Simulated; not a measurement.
The system is NiSe (Sederholmite).

```xyz
4
Lattice="3.6613 0.0000 0.0000 -1.8307 3.1708 0.0000 0.0000 0.0000 5.3562" Properties=species:S:1:pos:R:3 pbc="T T T"
Se    1.8307    1.0569    4.0171
Se    0.0000    2.1139    1.3391
Ni    0.0000    0.0000    2.6781
Ni    0.0000    0.0000    0.0000
```

Base run:

* Program: an electronic-structure code
* Functional: PBE
* Potentials or basis: built-in PAW
* Cutoff: 600 eV
* Density cutoff: 2400 eV
* k mesh: 8 × 8 × 5
* Occupations: fermi-dirac, width 0.05 eV
* Spin: collinear spin, ferromagnetic start
* Starting moments: [0.0, 0.0, 1.0, 1.0] μB

Its results: band gap on the k mesh none (metal or under the smearing width); pressure -0.2 GPa; net moment 0.00 μB per cell.

Question: After a change of settings the same cell gave: band gap on the k mesh none (metal or under the smearing width); pressure 0.5 GPa; net moment 0.00 μB per cell. Which change was it?
A. potentials or basis from built-in PAW to JTH PAW; cutoff from 600 eV to 2400 eV (not typed: the program's choice for these potentials); valence electrons from 68 to 48
B. functional from PBE to LDA; cutoff from 600 eV to 420 eV (not typed: the program's choice for these potentials); hubbard terms from none to Ni d U = 6.2 eV; hubbard projectors from none to ortho-atomic (the default)
C. functional from PBE to LDA; cutoff from 600 eV to 420 eV (not typed: the program's choice for these potentials)

Answer: A.

Caveats: the starting moments weren't kept.

Run times: 5 timed runs behind this (inputs of 4 atoms) took 24 s to 7.9 min of wall time each (median 36 s), on 2 threads of Intel Xeon at 2.5 GHz (Skylake/Cascade Lake). For example: PBE single point, 24 s; LDA band structure, 36 s; PBE band structure, 3.8 min; LDA+U band structure, 7.9 min. Each time covers all that its run computed. The hosts were shared, so the times are rough. The program was a development build.
